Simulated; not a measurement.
TaRu: convergence with k mesh

The system is TaRu.

```xyz
2
Lattice="1.6541 -2.3416 0.0000 1.6541 2.3416 0.0000 0.0000 0.0000 4.1624" Properties=species:S:1:pos:R:3 pbc="T T T"
Ta    1.6541    0.0000    2.0812
Ru    0.0000    0.0000    0.0000
```

The cell comes from a database or a generator and needn't be the stable form of this composition.

| Item | Value |
| --- | --- |
| Program | unnamed code |
| Task | convergence study |
| Functional | r2SCAN |
| Potentials or basis | built-in PAW |
| Cutoff | 500 eV (not typed: the program's choice for these potentials) |
| k mesh | 3 × 3 × 2 |
| Occupations | gaussian, width 0.1 eV |
| Spin | no spin polarisation |

These are the settings of the first run; the series varies k mesh, with any setting tied to it.

Hardware: 2 threads of Arm Neoverse V1 (shared host).

```tsv
k mesh	energy less the tightest run, at zero smearing (meV/atom)	pressure (GPa)	SCF cycles	CPU time (s)	peak memory (GiB)
3 × 3 × 2	5.92	-3.97	9	2.2	0.35
4 × 4 × 3	9.20	-5.66	8	2.4	0.35
5 × 5 × 3	-19.09	-5.48	7	2.6	0.36
6 × 6 × 4	1.21	-4.94	8	3.9	0.38
7 × 7 × 5	10.98	-4.87	8	4.3	0.39
9 × 9 × 6	-8.44	-5.35	8	7.9	0.43
11 × 11 × 7	2.65	-5.17	8	9.9	0.45
13 × 13 × 9	-0.96	-5.21	8	16	0.5
16 × 16 × 11	0.00	-5.20	8	27	0.6
```

Against the tightest run, the energy stays within 1 meV/atom from 13 × 13 × 9 on; the pressure stays within 0.1 GPa from 11 × 11 × 7 on. Meshes of other sizes hit other points, so gaps and Fermi surfaces needn't settle smoothly. The tightest run that finished is the yardstick and may itself not be fully converged.

Caveat, for the tightest run too: the PAW data sets come from PBE, with cores solved anew for the run's functional, which leaves a small shift of forces and pressure. The run has no spin-orbit coupling, so splittings on Ta are missing.
